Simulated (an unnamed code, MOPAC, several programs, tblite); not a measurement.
## Many methods on one cell: LaSF (P4/nmm)

A 6-atom cell of LaSF started from a crystallographic database, relaxed with r2SCAN in the unnamed code, was computed with several methods. It is tetragonal, P4/nmm (No. 129); conventional cell a = 4.054 Å, c = 6.972 Å, 19.10 Å³ an atom. La has 4 F at 2.58 Å and 5 S at 2.94–2.98 Å; S has 5 La at 2.94–2.98 Å; F has 4 La at 2.58 Å. The values are computed, spin-unpolarised, and not measurements.

```cif
data_structure
_symmetry_space_group_name_H-M 'P 1'
_symmetry_Int_Tables_number 1
_cell_length_a 4.0542
_cell_length_b 4.0542
_cell_length_c 6.9716
_cell_angle_alpha 90.000
_cell_angle_beta 90.000
_cell_angle_gamma 90.000
_cell_volume 114.59
loop_
_atom_site_label
_atom_site_type_symbol
_atom_site_fract_x
_atom_site_fract_y
_atom_site_fract_z
_atom_site_occupancy
La1 La 0.50000 0.00000 0.22993 1
La2 La 0.00000 0.50000 0.77007 1
S1 S 0.50000 0.00000 0.65164 1
S2 S 0.00000 0.50000 0.34836 1
F1 F 0.00000 0.00000 0.00000 1
F2 F 0.50000 0.50000 0.00000 1
```

Gaps and times are for a single point on this cell; volume and bulk modulus come from each method's own relaxation or energy curve at fixed shape, which is too stiff where a cell has free coordinates or axes. Times are rough, from shared hosts (Arm Neoverse V2), and each method has its own mesh and cell size. A dagger marks a closed or tiny gap in a crystal that DFT finds insulating: a failure of the method or a wrong SCF state. A double dagger marks a value from a curve with shape and coordinates held. PM6 (MOPAC): levels, charges or heat of formation failed a check of plausibility, so no values are given. PM6 (MOPAC), PM7 (MOPAC), GFN1-xTB (tblite), GFN2-xTB (tblite) treat a cluster of cells at its zone centre, which samples few k points: where these miss a band edge, the gap comes out too large for that reason alone. Gaps from k meshes are read at a limited set of points (mesh, symmetry points, PBE's band edges), so each method's own least gap may be somewhat smaller. xTB and the PM methods were fitted mostly to molecules, and can miss a solid's gap by electronvolts. d marks a direct gap, i an indirect one (no mark: not told apart), a dash a value that wasn't computed or didn't pass its checks.

```
                          method              kind  gap (eV)  own volume (Å³/atom)  bulk modulus (GPa)  atoms computed  processor time
light PBE (260 eV, its own mesh)  light plane-wave    1.48 d                     –                   –               6           1.5 s
               GFN2-xTB (tblite)     tight binding      0.63                     –                   –              48               –
               GFN1-xTB (tblite)     tight binding     0.00†                     –                   –              48               –
                             PBE         semilocal    1.49 d                 19.27                 91‡               6           9.3 s
                     PM7 (MOPAC)    semi-empirical      7.92                     –                   –              48               –
                          r2SCAN         semilocal    1.87 d                 19.10                 99‡               6            22 s
                     PM6 (MOPAC)    semi-empirical         –                     –                   –              48               –
```

Against r2SCAN (1.87 eV) and with closed or daggered gaps left aside, the nearest gap at the points sampled is that of PBE (-0.38 eV) and the farthest that of PM7 (MOPAC) (+6.05 eV). r2SCAN is only a yardstick of convenience: semilocal gaps usually lie below measured ones, which GLLB-SC and hybrids aim to mend.

Runs without a result: GLLB-SC (GPAW) (single point).

The runs are scalar-relativistic, without spin-orbit coupling.
